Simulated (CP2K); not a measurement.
# Sb2Pt (Geversite) (Pa-3) in CP2K: equation of state, part 2 of 2

CP2K 2026.2. The steps go on from the part before.

### 4 Single point, PBE, 22.73 Å³/atom (volume scaled by 1.02)

Contents of sb2pt_eos.inp:

```
&GLOBAL
  PROJECT sb2pt_eos
  RUN_TYPE ENERGY_FORCE
  PRINT_LEVEL LOW
&END GLOBAL
&FORCE_EVAL
  METHOD QS
  STRESS_TENSOR ANALYTICAL
  &DFT
    BASIS_SET_FILE_NAME BASIS_MOLOPT_UZH
    POTENTIAL_FILE_NAME POTENTIAL_UZH
    WFN_RESTART_FILE_NAME previous-RESTART.kp
    &MGRID
      CUTOFF 450
      REL_CUTOFF 60
      NGRIDS 5
    &END MGRID
    &QS
      METHOD GPW
      EPS_DEFAULT 1.0E-10
    &END QS
    &KPOINTS
      SCHEME MONKHORST-PACK 4 4 4
      GAMMA_CENTERED T
      SYMMETRY T
      SYMMETRY_BACKEND SPGLIB
    &END KPOINTS
    &SCF
      SCF_GUESS RESTART
      EPS_SCF 1.0E-6
      MAX_SCF 100
      ADDED_MOS 42
      CHOLESKY OFF
      EPS_EIGVAL 1.0E-7
      &DIAGONALIZATION ON
        ALGORITHM STANDARD
      &END DIAGONALIZATION
      &MIXING ON
        METHOD BROYDEN_MIXING
        ALPHA 0.4
        BETA 1.5
        NBUFFER 8
      &END MIXING
      &SMEAR ON
        METHOD FERMI_DIRAC
        ELECTRONIC_TEMPERATURE [K] 580.226
      &END SMEAR
    &END SCF
    &XC
      &XC_FUNCTIONAL
        &GGA_X_PBE
        &END GGA_X_PBE
        &GGA_C_PBE
        &END GGA_C_PBE
      &END XC_FUNCTIONAL
    &END XC
    &PRINT
      &KPOINTS ON
      &END KPOINTS
      &MULLIKEN ON
      &END MULLIKEN
      &MO ON
        ENERGIES T
        OCCUPATION_NUMBERS T
        &EACH
          QS_SCF 0
        &END EACH
        ADD_LAST NUMERIC
      &END MO
    &END PRINT
  &END DFT
  &SUBSYS
    &CELL
      A 6.4849654818 0.0000000000 0.0000000000
      B 0.0000000000 6.4849654818 0.0000000000
      C 0.0000000000 0.0000000000 6.4849654818
      PERIODIC XYZ
    &END CELL
    &COORD
      Pt  0.0000000000 3.2424827409 3.2424827409
      Pt  3.2424827409 3.2424827409 0.0000000000
      Pt  3.2424827409 0.0000000000 3.2424827409
      Pt  0.0000000000 0.0000000000 0.0000000000
      Sb  2.4338075453 0.8086751956 5.6762902862
      Sb  0.8086751956 5.6762902862 2.4338075453
      Sb  5.6762902862 2.4338075453 0.8086751956
      Sb  4.0511579365 4.0511579365 4.0511579365
      Sb  4.0511579365 5.6762902862 0.8086751956
      Sb  5.6762902862 0.8086751956 4.0511579365
      Sb  0.8086751956 4.0511579365 5.6762902862
      Sb  2.4338075453 2.4338075453 2.4338075453
    &END COORD
    &KIND Pt
      BASIS_SET TZVP-MOLOPT-PBE-GTH-q18
      POTENTIAL GTH-PBE-q18
    &END KIND
    &KIND Sb
      BASIS_SET TZVP-MOLOPT-PBE-GTH-q5
      POTENTIAL GTH-PBE-q5
    &END KIND
    &PRINT
      &ATOMIC_COORDINATES ON
      &END ATOMIC_COORDINATES
      &CELL ON
      &END CELL
    &END PRINT
  &END SUBSYS
  &PRINT
    &FORCES ON
    &END FORCES
    &STRESS_TENSOR ON
    &END STRESS_TENSOR
  &END PRINT
&END FORCE_EVAL
```

Started as:

```console
$ OMP_NUM_THREADS=1 mpirun -n 8 cp2k.psmp -i sb2pt_eos.inp -o sb2pt_eos.out
```

Run time: 15 s. Hardware: 8 MPI ranks of AMD EPYC 9R45 (Zen 5), shared host.

The run converged. Its results:

| Item | Value |
| --- | --- |
| Free energy | -14292.9703 eV |
| Pressure | 5.6 GPa |
| Largest force | 0.094 eV/Å |
| Band gap on the k mesh | none (metal or under the smearing width) |
| Mulliken charges | Pt -0.44; Sb +0.22 e |

Caveat: Mulliken charges move with the basis; the basis of atomic orbitals isn't converged, which shifts pressures, moduli and gaps.

### 5 Single point, PBE, 21.39 Å³/atom (volume scaled by 0.96)

Changes to sb2pt_eos.inp since step 4:

```diff
@@ -73,5 +73,5 @@
     &CELL
-      A 6.4849654818 0.0000000000 0.0000000000
-      B 0.0000000000 6.4849654818 0.0000000000
-      C 0.0000000000 0.0000000000 6.4849654818
+      A 6.3552312186 0.0000000000 0.0000000000
+      B 0.0000000000 6.3552312186 0.0000000000
+      C 0.0000000000 0.0000000000 6.3552312186
       PERIODIC XYZ
@@ -79,14 +79,14 @@
     &COORD
-      Pt  0.0000000000 3.2424827409 3.2424827409
-      Pt  3.2424827409 3.2424827409 0.0000000000
-      Pt  3.2424827409 0.0000000000 3.2424827409
+      Pt  0.0000000000 3.1776156093 3.1776156093
+      Pt  3.1776156093 3.1776156093 0.0000000000
+      Pt  3.1776156093 0.0000000000 3.1776156093
       Pt  0.0000000000 0.0000000000 0.0000000000
-      Sb  2.4338075453 0.8086751956 5.6762902862
-      Sb  0.8086751956 5.6762902862 2.4338075453
-      Sb  5.6762902862 2.4338075453 0.8086751956
-      Sb  4.0511579365 4.0511579365 4.0511579365
-      Sb  4.0511579365 5.6762902862 0.8086751956
-      Sb  5.6762902862 0.8086751956 4.0511579365
-      Sb  0.8086751956 4.0511579365 5.6762902862
-      Sb  2.4338075453 2.4338075453 2.4338075453
+      Sb  2.3851182763 0.7924973330 5.5627338856
+      Sb  0.7924973330 5.5627338856 2.3851182763
+      Sb  5.5627338856 2.3851182763 0.7924973330
+      Sb  3.9701129423 3.9701129423 3.9701129423
+      Sb  3.9701129423 5.5627338856 0.7924973330
+      Sb  5.5627338856 0.7924973330 3.9701129423
+      Sb  0.7924973330 3.9701129423 5.5627338856
+      Sb  2.3851182763 2.3851182763 2.3851182763
     &END COORD
```

Started as:

```console
$ OMP_NUM_THREADS=1 mpirun -n 8 cp2k.psmp -i sb2pt_eos.inp -o sb2pt_eos.out
```

Run time: 9.9 s. Hardware: 8 MPI ranks of AMD EPYC 9R45 (Zen 5), shared host.

It converged, with:

* Free energy: -14291.9855 eV
* Pressure: 14.6 GPa
* Largest force: 0.156 eV/Å
* Band gap on the k mesh: 0.05 eV, indirect (least direct gap 0.26 eV)
* Mulliken charges: Pt -0.44; Sb +0.22 e

Caveat: Mulliken charges move with the basis; spin-orbit coupling is left out, which moves the levels of the heavy elements; the basis of atomic orbitals isn't converged, which shifts pressures, moduli and gaps.

### 6 Single point, PBE, 23.17 Å³/atom (volume scaled by 1.04)

Changes to sb2pt_eos.inp since step 5:

```diff
@@ -73,5 +73,5 @@
     &CELL
-      A 6.3552312186 0.0000000000 0.0000000000
-      B 0.0000000000 6.3552312186 0.0000000000
-      C 0.0000000000 0.0000000000 6.3552312186
+      A 6.5270768272 0.0000000000 0.0000000000
+      B 0.0000000000 6.5270768272 0.0000000000
+      C 0.0000000000 0.0000000000 6.5270768272
       PERIODIC XYZ
@@ -79,14 +79,14 @@
     &COORD
-      Pt  0.0000000000 3.1776156093 3.1776156093
-      Pt  3.1776156093 3.1776156093 0.0000000000
-      Pt  3.1776156093 0.0000000000 3.1776156093
+      Pt  0.0000000000 3.2635384136 3.2635384136
+      Pt  3.2635384136 3.2635384136 0.0000000000
+      Pt  3.2635384136 0.0000000000 3.2635384136
       Pt  0.0000000000 0.0000000000 0.0000000000
-      Sb  2.3851182763 0.7924973330 5.5627338856
-      Sb  0.7924973330 5.5627338856 2.3851182763
-      Sb  5.5627338856 2.3851182763 0.7924973330
-      Sb  3.9701129423 3.9701129423 3.9701129423
-      Sb  3.9701129423 5.5627338856 0.7924973330
-      Sb  5.5627338856 0.7924973330 3.9701129423
-      Sb  0.7924973330 3.9701129423 5.5627338856
-      Sb  2.3851182763 2.3851182763 2.3851182763
+      Sb  2.4496119332 0.8139264804 5.7131503468
+      Sb  0.8139264804 5.7131503468 2.4496119332
+      Sb  5.7131503468 2.4496119332 0.8139264804
+      Sb  4.0774648940 4.0774648940 4.0774648940
+      Sb  4.0774648940 5.7131503468 0.8139264804
+      Sb  5.7131503468 0.8139264804 4.0774648940
+      Sb  0.8139264804 4.0774648940 5.7131503468
+      Sb  2.4496119332 2.4496119332 2.4496119332
     &END COORD
```

Potentials or basis: POTENTIAL_UZH Pt GTH-PBE-q18, Sb GTH-PBE-q5; TZVP-MOLOPT-PBE-GTH basis.

Started as:

```console
$ OMP_NUM_THREADS=1 mpirun -n 8 cp2k.psmp -i sb2pt_eos.inp -o sb2pt_eos.out
```

Wall time 16 s (8 MPI ranks of AMD EPYC 9R45 (Zen 5), shared host).

Results (log left out):

```
Free energy            : -14293.1166 eV
Pressure               : 3.2 GPa
Largest force          : 0.076 eV/Å
Band gap on the k mesh : none (metal or under the smearing width)
Mulliken charges       : Pt -0.44; Sb +0.22 e
```

Caveat: Mulliken charges move with the basis; the basis of atomic orbitals isn't converged, which shifts pressures, moduli and gaps.

### 7 Single point, PBE, 20.94 Å³/atom (volume scaled by 0.94)

Changes to sb2pt_eos.inp since step 6:

```diff
@@ -73,5 +73,5 @@
     &CELL
-      A 6.5270768272 0.0000000000 0.0000000000
-      B 0.0000000000 6.5270768272 0.0000000000
-      C 0.0000000000 0.0000000000 6.5270768272
+      A 6.3107875882 0.0000000000 0.0000000000
+      B 0.0000000000 6.3107875882 0.0000000000
+      C 0.0000000000 0.0000000000 6.3107875882
       PERIODIC XYZ
@@ -79,14 +79,14 @@
     &COORD
-      Pt  0.0000000000 3.2635384136 3.2635384136
-      Pt  3.2635384136 3.2635384136 0.0000000000
-      Pt  3.2635384136 0.0000000000 3.2635384136
+      Pt  0.0000000000 3.1553937941 3.1553937941
+      Pt  3.1553937941 3.1553937941 0.0000000000
+      Pt  3.1553937941 0.0000000000 3.1553937941
       Pt  0.0000000000 0.0000000000 0.0000000000
-      Sb  2.4496119332 0.8139264804 5.7131503468
-      Sb  0.8139264804 5.7131503468 2.4496119332
-      Sb  5.7131503468 2.4496119332 0.8139264804
-      Sb  4.0774648940 4.0774648940 4.0774648940
-      Sb  4.0774648940 5.7131503468 0.8139264804
-      Sb  5.7131503468 0.8139264804 4.0774648940
-      Sb  0.8139264804 4.0774648940 5.7131503468
-      Sb  2.4496119332 2.4496119332 2.4496119332
+      Sb  2.3684385819 0.7869552122 5.5238323760
+      Sb  0.7869552122 5.5238323760 2.3684385819
+      Sb  5.5238323760 2.3684385819 0.7869552122
+      Sb  3.9423490063 3.9423490063 3.9423490063
+      Sb  3.9423490063 5.5238323760 0.7869552122
+      Sb  5.5238323760 0.7869552122 3.9423490063
+      Sb  0.7869552122 3.9423490063 5.5238323760
+      Sb  2.3684385819 2.3684385819 2.3684385819
     &END COORD
```

Started as:

```console
$ OMP_NUM_THREADS=1 mpirun -n 8 cp2k.psmp -i sb2pt_eos.inp -o sb2pt_eos.out
```

Run time: 15 s. Hardware: 8 MPI ranks of AMD EPYC 9R45 (Zen 5), shared host.

Results (log left out):

```
Free energy            : -14291.4359 eV
Pressure               : 18.4 GPa
Largest force          : 0.180 eV/Å
Band gap on the k mesh : 0.08 eV, indirect (least direct gap 0.28 eV)
Mulliken charges       : Pt -0.44; Sb +0.22 e
```

Caveat: Mulliken charges move with the basis; spin-orbit coupling is left out, which moves the levels of the heavy elements; the basis of atomic orbitals isn't converged, which shifts pressures, moduli and gaps.

### 8 Single point, PBE, 23.62 Å³/atom (volume scaled by 1.06)

Changes to sb2pt_eos.inp since step 7:

```diff
@@ -73,5 +73,5 @@
     &CELL
-      A 6.3107875882 0.0000000000 0.0000000000
-      B 0.0000000000 6.3107875882 0.0000000000
-      C 0.0000000000 0.0000000000 6.3107875882
+      A 6.5686516859 0.0000000000 0.0000000000
+      B 0.0000000000 6.5686516859 0.0000000000
+      C 0.0000000000 0.0000000000 6.5686516859
       PERIODIC XYZ
@@ -79,14 +79,14 @@
     &COORD
-      Pt  0.0000000000 3.1553937941 3.1553937941
-      Pt  3.1553937941 3.1553937941 0.0000000000
-      Pt  3.1553937941 0.0000000000 3.1553937941
+      Pt  0.0000000000 3.2843258429 3.2843258429
+      Pt  3.2843258429 3.2843258429 0.0000000000
+      Pt  3.2843258429 0.0000000000 3.2843258429
       Pt  0.0000000000 0.0000000000 0.0000000000
-      Sb  2.3684385819 0.7869552122 5.5238323760
-      Sb  0.7869552122 5.5238323760 2.3684385819
-      Sb  5.5238323760 2.3684385819 0.7869552122
-      Sb  3.9423490063 3.9423490063 3.9423490063
-      Sb  3.9423490063 5.5238323760 0.7869552122
-      Sb  5.5238323760 0.7869552122 3.9423490063
-      Sb  0.7869552122 3.9423490063 5.5238323760
-      Sb  2.3684385819 2.3684385819 2.3684385819
+      Sb  2.4652149777 0.8191108652 5.7495408207
+      Sb  0.8191108652 5.7495408207 2.4652149777
+      Sb  5.7495408207 2.4652149777 0.8191108652
+      Sb  4.1034367082 4.1034367082 4.1034367082
+      Sb  4.1034367082 5.7495408207 0.8191108652
+      Sb  5.7495408207 0.8191108652 4.1034367082
+      Sb  0.8191108652 4.1034367082 5.7495408207
+      Sb  2.4652149777 2.4652149777 2.4652149777
     &END COORD
```

Started as:

```console
$ OMP_NUM_THREADS=1 mpirun -n 8 cp2k.psmp -i sb2pt_eos.inp -o sb2pt_eos.out
```

It took 10 s on 8 MPI ranks of AMD EPYC 9R45 (Zen 5), shared host.

Results (log left out):

| Quantity | Value |
| --- | --- |
| Free energy | -14293.1874 eV |
| Pressure | 1.1 GPa |
| Largest force | 0.058 eV/Å |
| Band gap on the k mesh | none (metal or under the smearing width) |
| Mulliken charges | Pt -0.44; Sb +0.22 e |

Caveat: Mulliken charges move with the basis; the basis of atomic orbitals isn't converged, which shifts pressures, moduli and gaps.

### 9 Equation of state, PBE

Potentials or basis: POTENTIAL_UZH Pt GTH-PBE-q18, Sb GTH-PBE-q5; TZVP-MOLOPT-PBE-GTH basis.

No new run: the results of the series are fitted here.

What came out:

| Property | Result |
| --- | --- |
| Equilibrium volume | 23.87 Å³/atom (rough: see the caveat) |
| Bulk modulus at fixed shape and positions | 100 GPa (rough) |

Energy against volume, from the lowest point:
```
volume (Å³/atom)  energy (meV/atom)
          20.944             145.97
          21.390             100.16
          21.836              64.32
          22.281              37.28
          22.727              18.09
          23.173               5.90
          23.618               0.00
```

Caveat: the minimum lies near or beyond the end of the volumes run; the cell was scaled at fixed shape and fractional positions, which overstates the stiffness of a crystal with free parameters, most of all of layers and chains; the basis of atomic orbitals isn't converged, which shifts pressures, moduli and gaps. Spin-orbit coupling is left out, which matters for the levels of Pt, Sb.
